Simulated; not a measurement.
KNbO3:

```
Nb K O
1.0
     4.02918    0.00000    0.00000
     0.00000    4.02918    0.00000
     0.00000    0.00000    4.02918
Nb K O
1 1 3
Cartesian
  2.0146 2.0146 2.0146
  0.0000 0.0000 0.0000
  2.0146 2.0146 0.0000
  2.0146 0.0000 2.0146
  0.0000 2.0146 2.0146
```

Measurements of this composition are mostly on another form, of space group No. 38.

```yaml
Program: an electronic-structure code
Task: single point
Functional: PBE
Potentials_or_basis: built-in PAW
Cutoff: "420 eV (not typed: the program's choice for these potentials)"
k_mesh: 7 × 7 × 7
Occupations: fermi-dirac, width 0.05 eV
Spin: no spin polarisation
```

On this cell: pressure -0.4 GPa; largest force zero by symmetry; band gap on the k mesh 1.58 eV, indirect (least direct gap 2.18 eV).

The same run follows on a disturbed copy (atoms moved at random, drawn with an rms of 0.05 Å):

```
Nb K O
1.0
     4.02918    0.00000    0.00000
     0.00000    4.02918    0.00000
     0.00000    0.00000    4.02918
Nb K O
1 1 3
Direct
  0.49842 0.49171 0.51247
  0.00548 0.00732 0.99458
  0.50461 0.49923 0.00112
  0.48537 0.00003 0.50695
  0.99989 0.50186 0.50330
```

What does the disturbed cell give?

The energy moves by +2.5 meV/atom; pressure -0.1 GPa; largest force 0.373 eV/Å; band gap on the k mesh 1.62 eV, indirect (least direct gap 2.24 eV).

Forces on the atoms (eV/Å):
```
Nb   0.033 -0.068  0.104
K   -0.113 -0.174  0.207
O   -0.033  0.031 -0.094
O    0.266  0.222 -0.137
O   -0.153 -0.010 -0.079
```

Stress tensor (GPa, compression positive):
```
-0.29 -0.04 -0.11
-0.04 -0.12 -0.08
-0.11 -0.08  0.18
```

Caveats: odd divisions of the mesh miss points on the zone boundary, where band edges often lie, so the gap on the mesh can be too wide.

A k mesh can miss the band edges.

Of two timed runs behind this (PBE single point; inputs of 5 atoms), the shorter took 2 s of wall time and the longer 23 s, on one thread of Intel Xeon at 2.3 GHz. Launch command: `dft run input.yaml --threads 1 --pin off --max-ram 3584MiB --backend cpu --events-out ev --progress --plain --runs-dir out`. The hosts were shared with other jobs. The program was a development build.
